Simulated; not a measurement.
A plane-wave DFT run (scalar-relativistic PAW potentials unless the input names others): input and command.

```yaml
crystal:
  lattice:
    - [-2.802464312, 0.0, 0.0]
    - [-1.401232156, -2.4270052874, 0.0]
    - [0.0, 0.0, 17.9516838862]
  atoms:
    - { symbol: W, position: [0.0, 0.0, 0.715384222] }
    - { symbol: W, position: [0.0, 1.0, 0.56775321] }
    - { symbol: W, position: [0.3333333333, 0.3333333333, 0.8967746395] }
    - { symbol: W, position: [0.6666666667, 0.6666666667, 0.3863627925] }
    - { symbol: W, position: [0.3333333333, 0.3333333333, 0.0753966215] }
    - { symbol: W, position: [0.6666666667, 0.6666666667, 0.2355933508] }
    - { symbol: "N", position: [1.0, 0.0, 0.1554949862] }
    - { symbol: "N", position: [0.3333333333, 0.3333333333, 0.7880557189] }
    - { symbol: "N", position: [0.6666666667, 0.6666666667, 0.4950817131] }
basis:
  ecutwfc: 420
kpoints:
  mp_grid: { grid: [16, 16, 3], shift: [0.5, 0.5, 0.5] }
hamiltonian:
  xc: pbesol
scf:
  occupations: { method: gaussian, width: 0.15 }
output:
  forces: true
  eigenvalues: true
  stress: true
```

```bash
dft run input.yaml --threads 2 --pin off --max-ram 5120MiB --backend cpu --events-out ev --progress --plain --runs-dir out
```

Abridged log:
```
Warning: crystal.symmetry: narrowed to the stabiliser of the k-point mesh — unitary ops 6 → 2; excluded 4 operations that carry a point of the 16×16×3 mesh (shift [0.5, 0.5, 0.5]) off the mesh (the run samples exactly the mesh kpoints.mp_grid names, as under crystal.symmetry.detect: false, and its converged state has the mesh's symmetry, not the crystal's; ε∞, the Born charges and the force constants of a linear response (`dielectric:` by the response, `phonons.method: dfpt`) are averaged over those of the crystal's operations that the state keeps within a tolerance, where `mesh_tensors`, `una ...
Basis set: ecut = 420 eV, 2411 PW (Γ), exchange–correlation on 40×40×240 points (8 copies of the dense FFT grid, shifted against one another)
Bands: 60, of which v1, the nominal top of the filled ones, is band 50 counted from 1 (49 counted from 0)
Symmetry: 2 space group operations
k-points: 208 of 768 (time reversal used)
SCF iter   1: F=—  HF=-62671.058245 eV  |F-HF|=—  |Δ(HF+E_count)|=         —  Δρ=2.85e-2  dr2=7.78e0  ethr=1.77e-3  ⟨swp⟩=4.8  Hψ=46929  notcnv=0
SCF iter   2: F=—  HF=-62670.774951 eV  |F-HF|=—  |Δ(HF+E_count)|=   2.83e-1  Δρ=1.35e-2  dr2=2.38e0  ethr=1.77e-3  ⟨swp⟩=1.1  Hψ=14380  notcnv=0  defer=120
SCF iter   3: F=—  HF=-62670.665232 eV  |F-HF|=—  |Δ(HF+E_count)|=   1.10e-1  Δρ=2.38e-3  dr2=9.01e-2  ethr=1.77e-3  ⟨swp⟩=1.6  Hψ=12760  notcnv=0  defer=120
SCF iter   4: F=—  HF=-62670.661544 eV  |F-HF|=—  |Δ(HF+E_count)|=   3.69e-3  Δρ=9.75e-4  dr2=1.46e-2  ethr=9.10e-5  ⟨swp⟩=1.2  Hψ=14062  notcnv=0  defer=377
SCF iter   5: F=—  HF=-62670.660877 eV  |F-HF|=—  |Δ(HF+E_count)|=   6.67e-4  Δρ=2.32e-4  dr2=4.17e-4  ethr=1.47e-5  ⟨swp⟩=1.5  Hψ=12370  notcnv=0  defer=407
SCF iter   6: F=—  HF=-62670.660876 eV  |F-HF|=—  |Δ(HF+E_count)|=   8.70e-7  Δρ=7.37e-5  dr2=1.89e-5  ethr=4.21e-7  ⟨swp⟩=2.0  Hψ=15760  notcnv=0  defer=410
SCF iter   7: F=—  HF=-62670.660819 eV  |F-HF|=—  |Δ(HF+E_count)|=   5.70e-5  Δρ=2.18e-5  dr2=9.60e-7  ethr=1.91e-8  ⟨swp⟩=2.1  Hψ=16314  notcnv=0  defer=413
SCF iter   8: F=-62670.660819 eV  HF=-62670.660819 eV  |F-HF|=5.59e-8  |Δ(HF+E_count)|=   7.12e-8  Δρ=6.50e-6  dr2=7.57e-8  ethr=1.01e-10  ⟨swp⟩=12.1  Hψ=54997  notcnv=0
SCF 1 converged in 8 iterations: F = -62670.660819 eV  dr2 = 7.57e-8
SCF converged after 8 iterations
Free energy (F): -62670.660819 eV
Harris-Foulkes:  -62670.660819 eV  (|F-HF|=5.59e-8)
Internal energy: -62670.592601 eV  (E = F + TS)
E sigma→0 (E₀):  -62670.626710 eV
Entropy (-TS):   -0.068218 eV (-7.580 meV/atom)
Fermi energy:    19.033015 eV
--- Forces (eV/Å), atoms counted from 1 ---
  atom   1  W     -0.00199581    -0.00115228    -0.04052075
  atom   2  W      0.00498673     0.00287909    -0.05530855
  atom   3  W     -0.00136138    -0.00078599    -0.15123169
  atom   4  W     -0.00418840    -0.00241817     0.02380872
  atom   5  W     -0.00007529    -0.00004347    -0.35298621
  atom   6  W     -0.00176096    -0.00101669     0.08903114
  atom   7  N      0.00573080     0.00330868    -0.47062924
  atom   8  N      0.00251646     0.00145288     0.92408745
  atom   9  N     -0.00385205    -0.00222398     0.03379041
--- Stress (GPa, compression-positive) ---
       -2.639343      -0.072149       0.028925
       -0.072149      -2.556033       0.016700
        0.028925       0.016700      -4.709176
  P = ⅓ Tr σ = -3.3015 GPa (-33.015 kbar)
```

Apart from outputs and empty bands, the input differs from a reference run on usual settings in kpoints.mp_grid.shift: not typed → [0.5, 0.5, 0.5]. The reference, at the same geometry (not necessarily relaxed), gave pressure -3.31 GPa, largest force 0.934 eV/Å, no gap on the mesh. This run converged in 8 SCF iterations (reference: 8) with an energy at zero smearing 1.02 meV/atom below the reference's, pressure -3.30 GPa, largest force 0.924 eV/Å, no gap on the mesh.

Time: 40 s on 2 threads of Intel(R) Xeon(R) Platinum 8488C (Sapphire Rapids), with other jobs on the host, peak memory 1.2 GiB.